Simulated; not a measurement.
SnS2, DFT, PBE, PAW with the program's default frozen-core files, scalar-relativistic, run on 1 thread of Intel(R) Xeon(R) 6975P-C (Granite Rapids) on a shared host.

The geometry is COD entry 7038081, unchecked; take it as a test cell. The listed cell was then made from it by scaling, straining or moving an atom.

Command: `dft run input.yaml --threads 1 --pin off --max-ram 4096MiB --backend cpu --events-out ev --progress --plain --runs-dir out`

```yaml
crystal:
  lattice:
    - [3.5983003419, 0.0539745051, 0.0539745051]
    - [-1.7524068783, 3.0892322539, 0.01975604]
    - [0.08241, 0.08241, 5.494]
  atoms:
    - { symbol: Sn, position: [0.0, 0.0, 0.0] }
    - { symbol: S, position: [0.6666666667, 0.3333333333, 0.2639] }
    - { symbol: S, position: [0.3333333333, 0.6666666667, 0.7361] }
kpoints:
  mp_grid: { grid: [10, 10, 6] }
scf:
  occupations: { method: fermi_dirac, width: 0.01 }
hamiltonian:
  xc: pbe
  pseudopotentials: { kind: paw }
output:
  forces: true
  stress: true
  eigenvalues: true
  efg: { contact_densities: true }
```

Q: How large is the problem that the program sets up?

A: 304 irreducible k-points, 1181 plane waves at Γ, 17 bands.

Q: About how long does it take, and how much memory does it use?

A: 8.4 s of wall time for 6 SCF iterations, with a peak of 0.6 GiB. Times on shared machines scatter by tens of per cent.

Q: And the same cell and mesh by all-electron PAW (datasets made for this crystal), asked for forces, stress, eigenvalues, efg, on the same hardware?

A: 29 s, peak memory 1.2 GiB.
